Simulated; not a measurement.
Runs of the program on CaF2 (Fluorite). It takes space group Fm-3m (No. 225, cubic). The conventional cell has a = 5.462 Å, b = 5.462 Å, c = 5.462 Å, α = 90.00°, β = 90.00°, γ = 90.00°. Around Ca (site symmetry m-3m) lie 8 F at 2.37 Å. Around F (site symmetry -43m) lie 4 Ca at 2.37 Å.

| level | cutoff (eV) | gap on the mesh (eV) | pressure (GPa) |
| --- | --- | --- | --- |
| r2SCAN | 240 | (a) | (c) |
| LDA | 239 | (b) | -6.4 |
| PBE | 240 | 7.29 | 2.2 |
| PBEsol | 240 | 7.11 | -1.9 |

Alike in all rows: task band structure; potentials or basis all-electron LAPW, scalar-relativistic; no spin polarisation; cell as given; k mesh 8 × 8 × 8; smearing fermi-dirac 0.05 eV; basis error allowed 0.002 eV/atom.

Q: Estimate the missing entries.

A: (a) 7.95; (b) 6.91; (c) -1.1.

Cost: 4 timed runs behind this (inputs of 3 atoms) took 5.9 to 6.7 s of wall time each, on 2 threads of Arm Neoverse V2. The hosts were shared, and the program was a development build.
